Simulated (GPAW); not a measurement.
# GaAs (P6_3mc) in GPAW: settings compared, part 2 of 2

GPAW 26.7.0. Earlier steps stand in the parts before.

## 4. G0W0 quasiparticle levels, LDA

File run.py:

```python
import json
import numpy as np
from ase.dft.bandgap import bandgap
from ase.io import read, write
from gpaw import GPAW, PW
from gpaw.response.g0w0 import G0W0

atoms = read('GaAs.cif')

calc = GPAW(mode=PW(450),
            xc='LDA',
            kpts={'size': (3, 3, 2), 'gamma': True},
            occupations={'name': 'fermi-dirac', 'width': 0.001},
            nbands=18,
            convergence={'density': 1e-06},
            maxiter=150,
            txt='gpaw.txt')
atoms.calc = calc
energy = atoms.get_potential_energy()
calc.write('gs.gpw')
write('result.traj', atoms)
print(f'Energy: {energy:.6f} eV')
print('Fermi level:', round(calc.get_fermi_level(), 4), 'eV')
print(f'Gap: {bandgap(calc)[0]:.4f} eV, direct: {bandgap(calc, direct=True)[0]:.4f} eV')

calc.diagonalize_full_hamiltonian(nbands=383)
calc.write('full.gpw', mode='all')

ibz = calc.get_ibz_k_points()
kpts = list(range(len(ibz)))
gw = G0W0(calc='full.gpw',
          filename='gw',
          ecut=150,
          ecut_extrapolation=True,
          relbands=(-2, 2),
          kpts=kpts,
          integrate_gamma='reciprocal',
          ppa=True)
gw.calculate()
results = {mode: {key: np.asarray(r[key]).tolist() for key in ['f', 'eps', 'vxc', 'exx', 'sigma', 'Z', 'qp', 'sigma_eskn']}
           for mode, r in gw.all_results.items()}
json.dump({'kpts': ibz[kpts].tolist(), 'results': results}, open('gw.json', 'w'))
for mode, r in results.items():
    f, qp = np.array(r['f']), np.array(r['qp'])
    print(mode, 'quasiparticle energies (eV):')
    print(qp.round(3))
    print(mode, 'gap:', round(qp[f < 0.5].min() - qp[f > 0.5].max(), 4), 'eV')
```

File GaAs.cif:

```cif
data_GaAs
_cell_length_a 3.99359044
_cell_length_b 3.99359044
_cell_length_c 6.58610919
_cell_angle_alpha 90.00000000
_cell_angle_beta 90.00000000
_cell_angle_gamma 120.00000000
_space_group_name_H-M_alt 'P6_3mc'
_space_group_name_Hall 'P 6c -2c'
_space_group_IT_number 186
loop_
_space_group_symop_operation_xyz
'x,y,z'
'x-y,x,z+1/2'
'-y,x-y,z'
'-x,-y,z+1/2'
'-x+y,-x,z'
'y,-x+y,z+1/2'
'y,x,z+1/2'
'x,x-y,z'
'x-y,-y,z+1/2'
'-y,-x,z'
'-x,-x+y,z+1/2'
'-x+y,y,z'
loop_
_atom_site_label
_atom_site_type_symbol
_atom_site_symmetry_multiplicity
_atom_site_Wyckoff_symbol
_atom_site_fract_x
_atom_site_fract_y
_atom_site_fract_z
_atom_site_occupancy
As1 As 2 b 0.6666666667 0.3333333333 0.8740159000 1
Ga1 Ga 2 b 0.6666666667 0.3333333333 0.4999841000 1
```

Potentials or basis: the program's PAW data sets (release 1.2.1) made for this functional, pw.

Command:

```sh
OMP_NUM_THREADS=1 python run.py
```

gpaw.txt:

```text
__  _  _
 | _ |_)|_||  |
 |__||  | ||/\| - 26.7.0

Input parameters:
  mode=PW(ecut=450.00000000000006),
  convergence={'density': 1e-06},
  kpts=MonkhorstPack(size=(3, 3, 2), gamma=True),
  maxiter=150,
  nbands=18,
  occupations=Occupations(name='fermi-dirac', width=0.001),
  xc=XC(name='LDA')

Diagonalizing LCAO Hamiltonian
Converting LCAO to pw mode

        Ga
            As

            Ga
        As

Atoms  # Å, Bohr magnetons
|   | symbol |        x |        y |        z |    initial magnetic moments |
|---|--------|----------|----------|----------|-----------------------------|
| 0 |     As | 1.996795 | 1.152850 | 5.756364 | ( 0.0000,  0.0000,  0.0000) |
| 1 |     As | 0.000000 | 2.305701 | 2.463310 | ( 0.0000,  0.0000,  0.0000) |
[... 143 lines left out ...]
|iter:   1| |  -18.910204 | -0.65 |       |
|iter:   2| |  -18.853714 | -2.97 | -0.86 |
|iter:   3| |  -18.567028 | -2.10 | -0.89 |
|iter:   4| |  -18.562007 | -3.71 | -1.51 |
|iter:   5| |  -18.561610c| -4.77 | -2.05 |
|iter:   6| |  -18.561605c| -5.90 | -2.81 |
|iter:   7| |  -18.561605c| -7.07 | -3.55 |
|iter:   8| |  -18.561605c| -7.68c| -3.85 |
|iter:   9| |  -18.561605c| -8.14c| -4.32 |
|iter:  10| |  -18.561605c| -9.06c| -5.54 |
|iter:  11| |  -18.561605c| -9.86c| -6.00c|

Converged in 11 steps
Energy contributions relative to reference atoms: (reference = -228455.927853)

Energy contributions:
  Kinetic:          51.388060
  Coulomb:         -45.066192
  Zero:              0.042669
  External:          0.000000
  Xc:              -24.926141
  Entropy:          -0.000000
  Spinorbit:         0.000000
  ----------------------------
  Free energy:     -18.561605
  Extrapolated:    -18.561605

dipole moment: (-0.000034, -0.000060, 20.811122)  # |e|*Ang

Fermi level: 4.733
Eigenvalues  # (at kpt = [0.000, 0.000, 0.000])
| band index |      eig [eV] | occ [0-2] |
|------------|---------------|-----------|
|          0 |        -8.118 |     2.000 |
|          1 |        -6.510 |     2.000 |
|          2 |        -2.058 |     2.000 |
|          3 |         3.452 |     2.000 |
|          4 |         3.452 |     2.000 |
|          5 |         4.508 |     2.000 |
[... 8 lines left out ...]
|         14 |        10.051 |     0.000 |
|         15 |        11.726 |     0.000 |
|        ... |               |           |
|         17 |        12.714 |     0.000 |

Gap: 0.286 eV
Transition (v -> c):
  (s=0, k=0, n=7, [0.00, 0.00, 0.00]) -> (s=0, k=0, n=8, [0.00, 0.00, 0.00])
No difference between direct/indirect transitions
# Writing to gs.gpw (mode='')

Matrix size: 1988x1988
# Writing to full.gpw (mode='all')
```

gw.w.txt:

```text
FrequencyGridDescriptor(from 0.000+0.000j to 0.000+27.211j eV, 2 points)
FrequencyGridDescriptor(from 0.000+0.000j to 0.000+27.211j eV, 2 points)

BZ k-points: Symmetries present (total): 6

18 k-points: 3 x 3 x 2 Monkhorst-Pack grid + [0.000000,0.000000,1/4]
6 k-points in the irreducible part of the Brillouin zone
       k-points in crystal coordinates                weights
[... 143 lines left out ...]
   8   0.000   4.995 -16.697 -11.904  -3.625  -0.259   0.795   5.923
   9   0.000   5.239 -13.829  -9.200  -3.836  -0.256   0.796   5.871
[... 33 lines left out ...]
k-point 5 (5): (0.333, 0.333, 0.500)                GW
band       f     eps     vxc     exx   sigma  dsigma       Z      qp
                                                                   GW
   6   1.000   2.941 -13.988 -15.710   1.270  -0.275   0.785   2.587
   7   1.000   2.941 -13.988 -15.710   1.270  -0.275   0.785   2.587
   8   0.000   6.645 -13.005  -8.585  -3.913  -0.250   0.800   7.052
   9   0.000   6.645 -13.005  -8.585  -3.913  -0.250   0.800   7.052
```

It took 23 min on 1 thread of Arm Neoverse V2, shared host; peak memory 0.55 GiB.

These settings aren't checked as converged: the numbers below hold their error.

Results:

| Item | Value |
| --- | --- |
| Free energy | -18.5616 eV |
| Band gap on the k mesh, mean-field level | 0.29 eV, direct |
| Quasiparticle gap | 1.56 eV |
| Least direct quasiparticle gap | 1.56 eV |

Caveat: the k mesh is coarse (spacing up to 0.61 Å⁻¹), so the values aren't converged; on this mesh the treatment of q = 0 moves the result by about a tenth of an eV; the long-wavelength limit can be off by a per cent or two.

## 5. Energy-loss spectrum, r2SCAN

File run.py:

```python
import numpy as np
from ase.dft.bandgap import bandgap
from ase.io import read, write
from gpaw import GPAW, PW
from gpaw.response.df import DielectricFunction

atoms = read('POSCAR')

calc = GPAW(mode=PW(400),
            xc='MGGA_X_R2SCAN+MGGA_C_R2SCAN',
            kpts={'size': (6, 6, 4), 'gamma': True},
            occupations={'name': 'fermi-dirac', 'width': 0.001},
            nbands=18,
            convergence={'density': 1e-06},
            maxiter=150,
            txt='gpaw.txt')
atoms.calc = calc
energy = atoms.get_potential_energy()
calc.write('gs.gpw')
write('result.traj', atoms)
print(f'Energy: {energy:.6f} eV')
print('Fermi level:', round(calc.get_fermi_level(), 4), 'eV')
print(f'Gap: {bandgap(calc)[0]:.4f} eV, direct: {bandgap(calc, direct=True)[0]:.4f} eV')

dense = calc.fixed_density(kpts={'size': (11, 11, 6), 'gamma': True},
                           nbands=94, convergence={'bands': 88},
                           update_fermi_level=True, txt='dense.txt')
dense.write('dense.gpw', mode='all')

df = DielectricFunction('dense.gpw', frequencies={'type': 'nonlinear', 'domega0': 0.1, 'omega2': 10},
                        eta=0.3, ecut=40, nbands=88, txt='df.txt')
for i, q_c in enumerate([[0.1818181818, 0.0, 0.0], [0.2727272727, 0.0, 0.0]]):
    eels0, eels = df.get_eels_spectrum(xc='RPA', q_c=q_c, filename=f'eels_{i}.csv')
    q = np.linalg.norm(2 * np.pi * np.array(q_c) @ atoms.cell.reciprocal())
    print(f'|q| = {q:.4f} 1/A: loss peak at {df.get_frequencies()[eels.argmax()]:.3f} eV')
```

File POSCAR:

```
GaAs
1.0
    3.9935904432      0.0000000000      0.0000000000
   -1.9967952216      3.4585507761      0.0000000000
    0.0000000000      0.0000000000      6.5861091900
As Ga
2 2
Direct
    0.6666666667      0.3333333333      0.8740159000
    0.3333333333      0.6666666667      0.3740159000
    0.6666666667      0.3333333333      0.4999841000
    0.3333333333      0.6666666667      0.9999841000
```

Potentials or basis: GPAW PAW data sets (gpaw-data 1.2.1), pw.

Command:

```sh
OMP_NUM_THREADS=1 python run.py
```

gpaw.txt:

```text
__  _  _
 | _ |_)|_||  |
 |__||  | ||/\| - 26.7.0

Input parameters:
  mode=PW(ecut=400.0),
  convergence={'density': 1e-06},
  kpts=MonkhorstPack(size=(6, 6, 4), gamma=True),
  maxiter=150,
  nbands=18,
  occupations=Occupations(name='fermi-dirac', width=0.001),
  xc=XC(name='MGGA_X_R2SCAN+MGGA_C_R2SCAN')

Diagonalizing LCAO Hamiltonian
Converting LCAO to pw mode

        Ga
            As

            Ga
        As

Atoms  # Å, Bohr magnetons
|   | symbol |         x |        y |        z |    initial magnetic moments |
|---|--------|-----------|----------|----------|-----------------------------|
| 0 |     As |  1.996795 | 1.152850 | 5.756364 | ( 0.0000,  0.0000,  0.0000) |
| 1 |     As | -0.000000 | 2.305701 | 2.463310 | ( 0.0000,  0.0000,  0.0000) |
| 2 |     Ga |  1.996795 | 1.152850 | 3.292950 | ( 0.0000,  0.0000,  0.0000) |
| 3 |     Ga | -0.000000 | 2.305701 | 6.586004 | ( 0.0000,  0.0000,  0.0000) |

Unit cell  # Å
| periodic |         x |        y |        z |  lengths |     angles |
|----------|-----------|----------|----------|----------|------------|
|      yes |  3.993590 | 0.000000 | 0.000000 | 3.993590 |  90.000000 |
|      yes | -1.996795 | 3.458551 | 0.000000 | 3.993590 |  90.000000 |
|      yes |  0.000000 | 0.000000 | 6.586109 | 6.586109 | 120.000000 |

Number of symmetries: 6
Symmetry operations  # r_c * U_cc + t_c -> r_c
|   | kind |            matrix            |
|---|------|------------------------------|
| 0 |  σ   |  1, 1, 0,  0,-1, 0,  0, 0, 1 |
| 1 |  E   |  1, 0, 0,  0, 1, 0,  0, 0, 1 |
| 2 |  C3  |  0, 1, 0, -1,-1, 0,  0, 0, 1 |
| 3 |  σ   |  0,-1, 0, -1, 0, 0,  0, 0, 1 |
| 4 |  σ   | -1, 0, 0,  1, 1, 0,  0, 0, 1 |
| 5 |  C3  | -1,-1, 0,  1, 0, 0,  0, 0, 1 |

BZ-sampling:
  Number of BZ points: 144
  Number of IBZ points: 24

  Monkhorst-Pack size: [6, 6, 4]
  Monkhorst-Pack shift: [0.08333333333333333, 0.08333333333333333, 0.125]

K-points  # in reciprocal-cell coordinates
|     |                                coordinates |     weight |
|-----|--------------------------------------------|------------|
|   0 | (  0.00000000,   0.00000000,   0.00000000) | 0.00694444 |
|   1 | (  0.00000000,   0.00000000,   0.25000000) | 0.01388889 |
|   2 | (  0.00000000,   0.00000000,   0.50000000) | 0.00694444 |
|   3 | (  0.16666667,   0.00000000,  -0.25000000) | 0.04166667 |
|   4 | (  0.16666667,   0.00000000,   0.00000000) | 0.04166667 |
|   5 | (  0.16666667,   0.00000000,   0.25000000) | 0.04166667 |
|   6 | (  0.16666667,   0.00000000,   0.50000000) | 0.04166667 |
|   7 | (  0.33333333,  -0.16666667,   0.00000000) | 0.04166667 |
|   8 | (  0.33333333,  -0.16666667,   0.25000000) | 0.08333333 |
|   9 | (  0.33333333,  -0.16666667,   0.50000000) | 0.04166667 |
| ... |                                            |            |
|  23 | (  0.50000000,   0.50000000,   0.50000000) | 0.02083333 |

Plane wave coefficients: 1677
Cutoff: 400.0 eV

Spin-components: 1 (collinear spins)
Bands:           18
Projectors:      20
Spin-degeneracy: 2
Datatype:        complex128

Density:
  Valence electrons: 16.0
  Components: 1
  Grid points: [20 20 32]
  Charge: 0.0  # |e|

Potential:
  Grid points: [20 20 32]

species:
  As:
    name:    Arsenic
    Z:       33.0
    valence: 5
    core:    28
    charge:  0.0  # [|e|]
    compensation charges:
      type: gauss
      rc: 0.33  # [Å]
      lmax: 2
    cutoffs:
      filter: 1.87  # [Å]
      core: 2.96  # [Å]
    projectors
    | kind |    occ | energy [eV] | rcut [Å] |
    |------|--------|-------------|----------|
    |   4s |  2.000 |     -14.487 |    1.058 |
    |   4p |  3.000 |      -5.196 |    1.058 |
    |    s |        |      12.725 |    1.058 |
    |    p |        |      22.016 |    1.058 |
    |    d |        |       0.000 |    1.058 |

    Using partial waves for As as LCAO basis

  Ga:
    name:    Gallium
    Z:       31.0
    valence: 3
    core:    28
    charge:  0.0  # [|e|]
    compensation charges:
      type: gauss
      rc: 0.37  # [Å]
      lmax: 2
    cutoffs:
      filter: 2.06  # [Å]
      core: 4.17  # [Å]
    projectors
    | kind |    occ | energy [eV] | rcut [Å] |
    |------|--------|-------------|----------|
    |   4s |  2.000 |      -8.945 |    1.164 |
    |   4p |  1.000 |      -2.580 |    1.164 |
    |    s |        |      18.266 |    1.164 |
    |    p |        |      24.631 |    1.164 |
    |    d |        |       0.000 |    1.164 |

    Using partial waves for Ga as LCAO basis

Reference energy: -228775.290258  # eV

eigensolver:
  PPCG
  Converge bands: occupied
  niter=2

density mixing:
  MSR1-Mixer
  Pratt-step length: 0.05
  Maximum mixing coefficient: 0.75
  Old densities: 10
  SVD Regularization: 0.005
  Good broyden scale: 1.0
  Trust region scale: 1.0
  Backstep threshold: 4.0
  History deletion threshold: 6.0
  Fourier metric: weight=20.0, sigma=0.015

occupation numbers:
  Fermi-Dirac:
    width: 0.0010  # eV

poisson solver:
  ecut: 3200.0  # eV

xc functional:
  name: MGGA_X_R2SCAN+MGGA_C_R2SCAN with 2 nearest neighbor stencil

convergence criteria:
- Maximum integral of absolute [dens]ity change: 1e-06 electrons / valence electron
- Maximum [total energy] change in last 3 cyles: 0.0005 eV / valence electron
- Maximum integral of absolute [eigenst]ate change: 4e-08 eV^2 / valence electron
maximum number of iterations: 150

SCF iterations
|iter     | |      energy | eigst |  dens |
|---------|-|-------------|-------|-------|
|iter:   1| |  -50.078578 | -0.60 |       |
|iter:   2| |  -48.400971 | -1.81 | -0.90 |
|iter:   3| |  -48.474882 | -1.72 | -0.90 |
|iter:   4| |  -48.458871 | -2.27 | -1.14 |
|iter:   5| |  -48.459624 | -3.63 | -2.04 |
|iter:   6| |  -48.460060c| -4.46 | -2.53 |
|iter:   7| |  -48.460054c| -6.08 | -3.39 |
|iter:   8| |  -48.460055c| -7.00 | -3.71 |
|iter:   9| |  -48.460055c| -7.54c| -4.33 |
|iter:  10| |  -48.460055c| -7.61c| -4.63 |
|iter:  11| |  -48.460054c| -8.60c| -5.14 |
|iter:  12| |  -48.460054c| -9.37c| -5.88 |
|iter:  13| |  -48.460054c|-10.06c| -6.51c|

Converged in 13 steps
Energy contributions relative to reference atoms: (reference = -228775.290258)

Energy contributions:
  Kinetic:          44.571374
  Coulomb:         -38.415064
  Zero:             -0.199179
  External:          0.000000
  Xc:              -54.417185
  Entropy:          -0.000000
  Spinorbit:         0.000000
  ----------------------------
  Free energy:     -48.460054
  Extrapolated:    -48.460054

dipole moment: (-0.000034, -0.000059, 20.649738)  # |e|*Ang

Fermi level: 4.828
Eigenvalues  # (at kpt = [0.000, 0.000, 0.000])
| band index |      eig [eV] | occ [0-2] |
|------------|---------------|-----------|
|          0 |        -8.547 |     2.000 |
|          1 |        -6.871 |     2.000 |
|          2 |        -2.170 |     2.000 |
|          3 |         3.397 |     2.000 |
|          4 |         3.397 |     2.000 |
|          5 |         4.499 |     2.000 |
[... 8 lines left out ...]
|         14 |        10.497 |     0.000 |
|         15 |        12.576 |     0.000 |
|        ... |               |           |
|         17 |        13.193 |     0.000 |

Gap: 1.020 eV
Transition (v -> c):
  (s=0, k=0, n=7, [0.00, 0.00, 0.00]) -> (s=0, k=0, n=8, [0.00, 0.00, 0.00])
No difference between direct/indirect transitions
# Writing to gs.gpw (mode='')
```

df.txt:

```text
NonLinearFrequencyDescriptor(from 0.000 to 62.306 eV, 175 points)
NonLinearFrequencyDescriptor(from 0.000 to 62.306 eV, 175 points)

Calculating chi0 body with:
    Ground state adapter containing:
    Number of spins: 1
    Number of kpoints: 726
    Number of irreducible kpoints: 84
    Number of completely occupied states: 8
    Number of partially occupied states: 8

    Linear response parametrization:
    q_c: [0.1818181818, 0.0, 0.0]
    Number of frequency points: 175
    Planewave cutoff: 40.0
    Number of bands: 88
    Number of planewaves: 47
    Broadening (eta): 0.3

Integrating chi0 body.

Symmetries of q_c:
    Direct symmetries (Uq -> q): 2
    Indirect symmetries (TUq -> q): 0
In total 2 allowed symmetries.

Integral kind: spectral function

Finished calculating chi0

Calculating chi0 body with:
    Ground state adapter containing:
    Number of spins: 1
    Number of kpoints: 726
    Number of irreducible kpoints: 84
    Number of completely occupied states: 8
    Number of partially occupied states: 8

    Linear response parametrization:
    q_c: [0.2727272727, 0.0, 0.0]
    Number of frequency points: 175
    Planewave cutoff: 40.0
    Number of bands: 88
    Number of planewaves: 48
    Broadening (eta): 0.3

Integrating chi0 body.

Symmetries of q_c:
    Direct symmetries (Uq -> q): 2
    Indirect symmetries (TUq -> q): 0
In total 2 allowed symmetries.

Integral kind: spectral function

Finished calculating chi0
```

Run time: 13 min. Hardware: 1 thread of Arm Neoverse V2, shared host; peak memory 0.61 GiB.

Results:

```
Free energy            : -48.4601 eV
Band gap on the k mesh : 1.02 eV, direct
```

Caveat: the highest transitions drop out of the frequency grid; response on these states lacks terms of the Hamiltonian; an odd mesh through Γ misses points on the zone boundary, where band edges often lie.
